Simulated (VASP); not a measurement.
# Li3BrO (Pm-3m) in VASP: density of states with PBE

Aim: the density of states of Li3BrO with PBE.

All numbers are computed with VASP 6.6.1; they aren't measurements. Logs are shortened: lines on timing, memory, paths and dates and some standing lists are left out, and cuts for length are marked.

## 1. The structure

It takes space group Pm-3m (No. 221, cubic). Conventional cell: a = 3.987 Å, b = 3.987 Å, c = 3.987 Å, α = 90.00°, β = 90.00°, γ = 90.00°. Li (site symmetry 4/mmm) is surrounded by 2 O at 1.99 Å. Br (site symmetry m-3m) has 12 Li at 2.82 Å as nearest neighbours. Around O (site symmetry m-3m) lie 6 Li at 1.99 Å.

## 2. Density of states, PBE

POSCAR reads:

```
Li3BrO
1.0
    3.9871550787      0.0000000000      0.0000000000
    0.0000000000      3.9871550787      0.0000000000
    0.0000000000      0.0000000000      3.9871550787
Li Br O
3 1 1
Direct
    0.5000000000      0.0000000000      0.0000000000
    0.0000000000      0.5000000000      0.0000000000
    0.0000000000      0.0000000000      0.5000000000
    0.5000000000      0.5000000000      0.5000000000
    0.0000000000      0.0000000000      0.0000000000
```

INCAR.step1 reads:

```
  PREC = Accurate
  ENCUT = 520
  EDIFF = 1E-7
  ISMEAR = 0
  SIGMA = 0.02
  LREAL = F
  LASPH = T
  NELM = 100
  ALGO = Fast
  ISIF = 2
  LWAVE = F
  LCHARG = T
  GGA = PE
  NBANDS = 19
```

KPOINTS.step1 reads:

```
regular mesh
0
Gamma
  6 6 6
```

INCAR.step2 reads:

```
  PREC = Accurate
  ENCUT = 520
  EDIFF = 1E-7
  ISMEAR = -5
  SIGMA = 0.02
  LREAL = F
  LASPH = T
  NELM = 100
  ALGO = Fast
  ISIF = 2
  LWAVE = F
  LCHARG = F
  GGA = PE
  LORBIT = 10
  NEDOS = 1001
  ICHARG = 11
```

KPOINTS.step2 reads:

```
regular mesh
0
Gamma
  9 9 9
```

Potentials or basis: VASP PAW PBE potentials, release 64 (Li_sv, Br, O).

Launch:

```sh
cat potpaw_PBE.64/Li_sv/POTCAR potpaw_PBE.64/Br/POTCAR potpaw_PBE.64/O/POTCAR > POTCAR
cp INCAR.step1 INCAR
cp KPOINTS.step1 KPOINTS
mpirun -np 1 vasp_std > vasp.out
cp INCAR.step2 INCAR
cp KPOINTS.step2 KPOINTS
mpirun -np 1 vasp_std > vasp.out
```

OUTCAR:

```text
PREC = Accurate
   ENCUT = 520
   EDIFF = 1E-7
   ISMEAR = -5
   LREAL = F
   LASPH = T
   NELM = 100
   ISIF = 2
   GGA = PE
   LORBIT = 10
   ICHARG = 11

 ion  position               nearest neighbor table
   1  0.500  0.000  0.000-   5 1.99   5 1.99
   2  0.000  0.500  0.000-   5 1.99   5 1.99
   3  0.000  0.000  0.500-   5 1.99   5 1.99
   4  0.500  0.500  0.500-
   5  0.000  0.000  0.000-   1 1.99   2 1.99   3 1.99   3 1.99   2 1.99   1 1.99

  LATTYP: Found a simple cubic cell.
 ALAT       =     3.9871550787

  Lattice vectors:

 A1 = (   3.9871550787,   0.0000000000,   0.0000000000)
 A2 = (   0.0000000000,   3.9871550787,   0.0000000000)
 A3 = (   0.0000000000,   0.0000000000,   3.9871550787)

Analysis of symmetry for initial positions (statically):
=====================================================================
 Subroutine PRICEL returns:
 Original cell was already a primitive cell.

 Routine SETGRP: Setting up the symmetry group for a
 simple cubic supercell.

 Subroutine GETGRP returns: Found 48 space group operations
 (whereof 48 operations were pure point group operations)
 out of a pool of 48 trial point group operations.

The static configuration has the point symmetry O_h .

Analysis of symmetry for dynamics (positions and initial velocities):
=====================================================================
 Subroutine PRICEL returns:
 Original cell was already a primitive cell.

 Routine SETGRP: Setting up the symmetry group for a
 simple cubic supercell.

 Subroutine GETGRP returns: Found 48 space group operations
 (whereof 48 operations were pure point group operations)
 out of a pool of 48 trial point group operations.

The dynamic configuration has the point symmetry O_h .

 Subroutine INISYM returns: Found 48 space group operations
 (whereof 48 operations are pure point group operations),
 and found     1 'primitive' translations

----------------------------------------------------------------------------------------

                                     Primitive cell

  volume of cell :      63.3854

  direct lattice vectors                    reciprocal lattice vectors
     3.987155079  0.000000000  0.000000000     0.250805394  0.000000000  0.000000000
     0.000000000  3.987155079  0.000000000     0.000000000  0.250805394  0.000000000
     0.000000000  0.000000000  3.987155079     0.000000000  0.000000000  0.250805394

  length of vectors
     3.987155079  3.987155079  3.987155079     0.250805394  0.250805394  0.250805394

  position of ions in fractional coordinates (direct lattice)
     0.500000000  0.000000000  0.000000000
     0.000000000  0.500000000  0.000000000
     0.000000000  0.000000000  0.500000000
     0.500000000  0.500000000  0.500000000
     0.000000000  0.000000000  0.000000000

  ion indices of the primitive-cell ions
   primitive index   ion index
                 1           1
                 2           2
                 3           3
                 4           4
                 5           5

----------------------------------------------------------------------------------------

 KPOINTS: regular mesh

Automatic generation of k-mesh.
 Grid dimensions read from file:
 generate k-points for:    9    9    9

 Generating k-lattice:

  Cartesian coordinates                     Fractional coordinates (reciprocal lattice)
     0.027867266  0.000000000  0.000000000     0.111111111  0.000000000  0.000000000
     0.000000000  0.027867266  0.000000000     0.000000000  0.111111111  0.000000000
     0.000000000  0.000000000  0.027867266     0.000000000  0.000000000  0.111111111

  Length of vectors
     0.027867266  0.027867266  0.027867266

  Shift w.r.t. Gamma in fractional coordinates (k-lattice)
     0.000000000  0.000000000  0.000000000

 TETIRR: Found    353 inequivalent tetrahedra from     4374

 Subroutine IBZKPT returns following result:
 ===========================================

 Found     35 irreducible k-points:

 Following reciprocal coordinates:
            Coordinates               Weight
  0.000000  0.000000  0.000000      1.000000
  0.111111  0.000000  0.000000      6.000000
  0.222222  0.000000  0.000000      6.000000
  0.333333  0.000000  0.000000      6.000000
  0.444444  0.000000  0.000000      6.000000
  0.111111  0.111111  0.000000     12.000000
[... 16 lines left out ...]
  0.333333  0.333333  0.111111     24.000000
  0.444444  0.333333  0.111111     48.000000
 [... further k-points ...]
   k-points           NKPTS =     35   k-points in BZ     NKDIM =     35   number of bands    NBANDS=     15
   number of dos      NEDOS =   1001   number of ions     NIONS =      5
   total plane-waves  NPLWV =  27000
   dimension x,y,z NGX =    30 NGY =   30 NGZ =   30
   dimension x,y,z NGXF=    60 NGYF=   60 NGZF=   60
   ions per type =               3   1   1
   NGX,Y,Z   is equivalent  to a cutoff of  12.51, 12.51, 12.51 a.u.
   NGXF,Y,Z  is equivalent  to a cutoff of  25.02, 25.02, 25.02 a.u.
 SYSTEM =  unknown system
   PREC   = accura    normal or accurate (medium, high low for compatibility)
   ISTART =      0    job   : 0-new  1-cont  2-samecut
   ICHARG =     11    charge: 1-file 2-atom 10-const
   ISPIN  =      1    spin polarized calculation?
   LNONCOLLINEAR =      F non collinear calculations
   LSORBIT =      F    spin-orbit coupling
   LASPH  =      T    aspherical Exc in radial PAW
   ENCUT  =  520.0 eV  38.22 Ry    6.18 a.u.   7.41  7.41  7.41*2*pi/ulx,y,z
   NELM   =    100;   NELMIN=  2; NELMDL=  0     # of ELM steps
   EDIFF  = 0.1E-06   stopping-criterion for ELM
   LREAL  =      F    real-space projection
   EDIFFG = 0.1E-05   stopping-criterion for IOM
   NSW    =      0    number of steps for IOM
   IBRION =     -1    ionic relax: 0-MD 1-quasi-New 2-CG
   NFREE  =      0    steps in history (QN), initial steepest desc. (CG)
   ISIF   =      2    stress and relaxation
   ISYM   =      2    0-nonsym 1-usesym 2-fastsym
   POTIM  = 0.5000    time-step for ionic-motion
   TEBEG  =    0.0;   TEEND  =   0.0 temperature during run
   PSTRESS=    0.0 pullay stress
   NELECT =      22.0000    total number of electrons
   NUPDOWN=      -1.0000    fix difference up-down
   EMIN   =  10.00;   EMAX   =-10.00  energy-range for DOS
   EFERMI =   0.00;   METHOD = LEGACY
   ISMEAR =    -5;   SIGMA  =   0.02  broadening in eV -4-tet -1-fermi 0-gaus
   EFERMI_NEDOS =   21; number of points for ismear=-14 and -15
   IALGO  =     68    algorithm
   IMIX   =      4    mixing-type and parameters
     AMIX     =   0.40;   BMIX     =  1.00
     AMIX_MAG =   1.60;   BMIX_MAG =  1.00
  volume/ion in A,a.u.               =      12.68        85.55
  Fermi-wavevector in a.u.,A,eV,Ry     =   1.150498  2.174126 18.009298  1.323646
  Thomas-Fermi vector in A             =   2.287162
   LORBIT       =     10    0 simple, 1 ext, 2 COOP (PROOUT), +10 PAW based schemes
   GGA     = PE    functional components
   LHFCALC =     F    Hartree Fock is set to
   AEXX    =    0.0000 exact exchange contribution
   IVDW    =     0    specifies the selected vdW correction
   LEPSILON=     F    determine dielectric tensor
   LRPA    =     F    only Hartree local field effects (RPA)
 non-spin polarized calculation
 RMM-DIIS sequential band-by-band and
 Fermi weights with tetrahedron method with Bloechl corrections
  energy-cutoff  :      520.00
  volume of cell :       63.39
 maximum number of plane-waves:      1743
 NGX is ok and might be reduce to    30

 number of electron      21.9999958 magnetization

 Free energy of the ion-electron system (eV)
  ---------------------------------------------------
  ext. energy  EPLUGINS =         0.00000000
  ---------------------------------------------------
  free energy    TOTEN  =       -20.86334093 eV

  energy without entropy =      -20.86334093  energy(sigma->0) =      -20.86334093

 E-fermi :   1.9131     XC(G=0):  -9.1882

 val. band max:        1.8767492060   @ k =   0.4444   0.4444   0.0000
 cond. band min:       6.3015744749   @ k =   0.0000   0.0000   0.0000
 fundamental gap:      4.4248252689
 Fermi energy:         1.9130787424

 k-point     1 :       0.0000    0.0000    0.0000
  band No.  band energies     occupation
      1     -41.9687      2.00000
      2     -41.9169      2.00000
      3     -41.9169      2.00000
      4     -13.2966      2.00000
      5     -12.4045      2.00000
      6      -1.0270      2.00000
      7      -1.0270      2.00000
      8      -1.0270      2.00000
      9       1.4863      2.00000
     10       1.4863      2.00000
     11       1.4863      2.00000
     12       6.3016      0.00000
     13       8.0559      0.00000
     14       8.0559      0.00000
     15      13.2998      0.00000

 k-point     2 :       0.1111    0.0000    0.0000
  band No.  band energies     occupation
      1     -41.9673      2.00000
      2     -41.9182      2.00000
      3     -41.9168      2.00000
      4     -13.2729      2.00000
      5     -12.4278      2.00000
      6      -1.1031      2.00000
      7      -0.9658      2.00000
      8      -0.9658      2.00000
      9       1.3563      2.00000
     10       1.4289      2.00000
     11       1.4289      2.00000
     12       6.5396      0.00000
     13       7.9978      0.00000
     14       8.3910      0.00000
     15      12.1341      0.00000

 k-point     3 :       0.2222    0.0000    0.0000
  band No.  band energies     occupation
      1     -41.9632      2.00000
      2     -41.9220      2.00000
      3     -41.9167      2.00000
      4     -13.2065      2.00000
      5     -12.4929      2.00000
      6      -1.3062      2.00000
      7      -0.7921      2.00000
      8      -0.7921      2.00000
      9       1.1143      2.00000
     10       1.2620      2.00000
     11       1.2620      2.00000
     12       7.0333      0.00000
     13       7.8582      0.00000
     14       9.3803      0.00000
     15      11.1080      0.00000

 k-point     4 :       0.3333    0.0000    0.0000
  band No.  band energies     occupation
      1     -41.9575      2.00000
      2     -41.9273      2.00000
      3     -41.9167      2.00000
      4     -13.1132      2.00000
      5     -12.5845      2.00000
      6      -1.5469      2.00000
      7      -0.5423      2.00000
      8      -0.5423      2.00000
      9       0.9354      2.00000
     10       1.0150      2.00000
     11       1.0150      2.00000
     12       7.5358      0.00000
     13       7.7112      0.00000
     14      10.4451      0.00000
     15      10.4460      0.00000
[... 307 lines left out ...]
 k-point    22 :       0.4444    0.2222    0.1111
  band No.  band energies     occupation
      1     -41.9470      2.00000
      2     -41.9323      2.00000
      3     -41.9211      2.00000
      4     -13.0446      2.00000
      5     -12.6022      2.00000
      6      -1.9153      2.00000
      7      -1.2360      2.00000
      8      -0.4996      2.00000
      9       0.8605      2.00000
     10       1.2425      2.00000
     11       1.5634      2.00000
     12       7.4506      0.00000
     13       8.7074      0.00000
     14       9.0209      0.00000
     15       9.8672      0.00000

 k-point    23 :       0.3333    0.3333    0.1111
  band No.  band energies     occupation
      1     -41.9473      2.00000
      2     -41.9290      2.00000
      3     -41.9240      2.00000
      4     -13.0648      2.00000
      5     -12.5668      2.00000
      6      -1.8607      2.00000
      7      -1.5936      2.00000
      8      -0.5001      2.00000
      9       0.9742      2.00000
     10       1.3330      2.00000
     11       1.6885      2.00000
     12       7.2015      0.00000
     13       8.5923      0.00000
     14       9.5302      0.00000
     15       9.9869      0.00000

 k-point    24 :       0.4444    0.3333    0.1111
  band No.  band energies     occupation
      1     -41.9425      2.00000
      2     -41.9323      2.00000
      3     -41.9252      2.00000
      4     -13.0561      2.00000
      5     -12.5577      2.00000
      6      -2.0156      2.00000
      7      -1.7584      2.00000
      8      -0.3857      2.00000
      9       0.9136      2.00000
     10       1.5438      2.00000
     11       1.7178      2.00000
     12       7.0566      0.00000
     13       8.2555      0.00000
     14       9.4224      0.00000
     15       9.6234      0.00000

 [... further k-points ...]

------------------------ aborting loop because EDIFF is reached ----------------------------------------

  FORCE on cell =-STRESS in cart. coord.  units (eV):
  Direction    XX          YY          ZZ          XY          YZ          ZX
  --------------------------------------------------------------------------------------
  -------------------------------------------------------------------------------------
  Total       -0.0243497     -0.0243497     -0.0243497      0.0000000      0.0000000      0.0000000
  in kB       -0.6154815     -0.6154815     -0.6154815      0.0000000      0.0000000      0.0000000
  external PRESSURE =      -0.6154815 kB  Pullay stress =       0.0000000 kB

 VOLUME and BASIS-vectors are now :
 -----------------------------------------------------------------------------
  energy-cutoff  :      520.00
  volume of cell :       63.39
      direct lattice vectors                 reciprocal lattice vectors
     3.987155079  0.000000000  0.000000000     0.250805394  0.000000000  0.000000000
     0.000000000  3.987155079  0.000000000     0.000000000  0.250805394  0.000000000
     0.000000000  0.000000000  3.987155079     0.000000000  0.000000000  0.250805394

 POSITION                                       TOTAL-FORCE (eV/Angst)
 -----------------------------------------------------------------------------------
      1.99358      0.00000      0.00000         0.000000      0.000000      0.000000
      0.00000      1.99358      0.00000         0.000000      0.000000      0.000000
      0.00000      0.00000      1.99358         0.000000      0.000000      0.000000
      1.99358      1.99358      1.99358         0.000000      0.000000      0.000000
      0.00000      0.00000      0.00000         0.000000      0.000000      0.000000
 -----------------------------------------------------------------------------------
    total drift:                                0.000000     -0.000000      0.000000

  FREE ENERGIE OF THE ION-ELECTRON SYSTEM (eV)
  ---------------------------------------------------
  free  energy   TOTEN  =       -20.8633409328 eV

  energy  without entropy=      -20.8633409328  energy(sigma->0) =      -20.86334093

 total charge

# of ion       s       p       d       tot
------------------------------------------
    1        2.022   0.056   0.000   2.078
    2        2.022   0.056   0.000   2.078
    3        2.022   0.056   0.000   2.078
    4        1.606   3.318   0.010   4.934
    5        1.540   3.463   0.000   5.002
--------------------------------------------------
tot          9.212   6.949   0.010  16.171
```

Run time: 85 s. Hardware: 1 thread of Intel Xeon Platinum 8259CL at 2.50GHz (Skylake/Cascade Lake), shared host; peak memory 0.17 GiB.

What came out:

```yaml
Valence_electrons_inside_the_program's_atomic_spheres: Li 2.08; Br 4.93; O 5.00
```

States per cell in windows of 1 eV (zero at the valence-band top; states under -8 eV left out):
```tsv
from (eV)	total	O5_p	Br4_p	Br4_d	Li1_p	Li2_p	Li3_p
-8.0	0.00	0.00	0.00	0.00	0.00	0.00	0.00
-7.0	0.00	0.00	0.00	0.00	0.00	0.00	0.00
-6.0	0.00	0.00	0.00	0.00	0.00	0.00	0.00
-5.0	0.00	0.00	0.00	0.00	0.00	0.00	0.00
-4.0	3.58	0.15	1.59	0.00	0.01	0.01	0.01
-3.0	2.46	0.10	1.28	0.00	0.01	0.01	0.01
-2.0	0.99	0.52	0.04	0.00	0.01	0.01	0.01
-1.0	5.36	2.87	0.44	0.01	0.03	0.03	0.03
0.0	0.00	0.00	0.00	0.00	0.00	0.00	0.00
1.0	0.00	0.00	0.00	0.00	0.00	0.00	0.00
2.0	0.00	0.00	0.00	0.00	0.00	0.00	0.00
3.0	0.00	0.00	0.00	0.00	0.00	0.00	0.00
4.0	0.16	0.00	0.00	0.01	0.00	0.00	0.00
5.0	1.38	0.08	0.03	0.05	0.04	0.04	0.04
6.0	2.25	0.04	0.08	0.19	0.05	0.05	0.05
7.0	2.93	0.13	0.12	0.30	0.10	0.10	0.10
```

Caveat: the cutoff is under 1.25 times the usual one of these potentials, so pressure, stress and relaxed cells hold a basis-set (Pulay) error.
